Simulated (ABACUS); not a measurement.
## ScB2 under changes of volume

One of the cells (10.083 Å³/atom); the others are scaled copies at fixed shape and fractional positions:

```
Sc B
1.0
     3.15000    0.00000    0.00000
    -1.57500    2.72798    0.00000
     0.00000    0.00000    3.52000
Sc B
1 2
Cartesian
  0.0000 0.0000 0.0000
  1.5750 0.9093 1.7600
  0.0000 1.8187 1.7600
```

| Property | Result |
| --- | --- |
| Program | ABACUS 3.10.1 |
| Functional | PBE |
| Potentials or basis | PseudoDojo NC SR 0.4.1 PBE standard |
| Cutoff | 1361 eV |
| Density cutoff | 5442 eV |
| Basis | TZDP LCAO (the cutoffs set its grid) |
| k mesh | 10 × 10 × 8 |
| Occupations | fermi-dirac, width 0.05 eV |
| Spin | no spin polarisation |

```csv
volume (Å³/atom),energy over the lowest point (meV/atom),pressure (GPa)
9.478,20.83,12.4
9.679,8.28,7.6
9.881,?,?
10.083,0.00,-0.7
10.284,3.27,-4.4
10.486,10.86,-7.6
10.688,22.39,-10.6
```

Question: What does the run at 9.881 Å³/atom give?

Answer: Energy over the lowest point 1.51 meV/atom; pressure 3.2 GPa.

Worked out: A Birch-Murnaghan fit of order 3 (a polynomial in V^(-2/3)) to the other rows has its minimum at 10.04 Å³/atom with B0 = V·E''(V) = 192 GPa and B' = 4.0 at fixed shape and positions, which overstates the stiffness. It gives 1.50 meV/atom at 9.881 Å³/atom, against the run's 1.51, and -dE/dV = 3.2 GPa, against 3.2.

Energies are extrapolated to zero smearing.

Caveats: the atomic orbitals were generated for these runs and aren't a published set; the basis of atomic orbitals isn't converged, which shifts pressures, moduli and gaps.

Run times: 7 timed runs behind this (PBE equation of state; inputs of 3 atoms) took 20 to 24 s of wall time each (median 22 s), on 4 MPI ranks of Intel Xeon at 2.8 GHz (Skylake/Cascade Lake). Launch command: `OMP_NUM_THREADS=1 mpirun -np 4 abacus > log`. The hosts were shared with other jobs, which can slow a run.
